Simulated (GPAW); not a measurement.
Crystal: SiC (Moissanite 3C).

```
CELL_PARAMETERS angstrom
0.00000 2.17900 2.17900
2.17900 0.00000 2.17900
2.17900 2.17900 0.00000
ATOMIC_POSITIONS crystal
Si 0.00000 0.00000 0.00000
C 0.75000 0.75000 0.75000
```

Base run:

| Property | Result |
| --- | --- |
| Program | GPAW 26.7.0 |
| Functional | LDA |
| Potentials or basis | the program's PAW data sets (release 1.2.1) made for this functional |
| Cutoff | 800 eV |
| Basis | pw |
| k mesh | 10 × 10 × 10 |
| Occupations | fermi-dirac, width 0.05 eV |
| Spin | no spin polarisation |

Its results: band gap on the k mesh 1.31 eV, indirect (least direct gap 4.51 eV); pressure -3.3 GPa.

Task: The run is repeated on the same cell with these changes: potentials or basis from the program's PAW data sets (release 1.2.1) made for this functional to JTH PAW 2.0, LDA. What comes out?

Result: Band gap on the k mesh 1.31 eV, indirect (least direct gap 4.53 eV); pressure -4.8 GPa.

Caveats: the program truncates these outside data sets (some runs).

Not every run made on this cell is shown here.

Time and hardware: of two timed runs behind this (LDA band structure; inputs of 2 atoms), the shorter took 31 s of wall time and the longer 47 s, on one thread of Arm Neoverse V1 or Intel Xeon 6975P-C (Granite Rapids). The hosts were shared, so the times are rough.
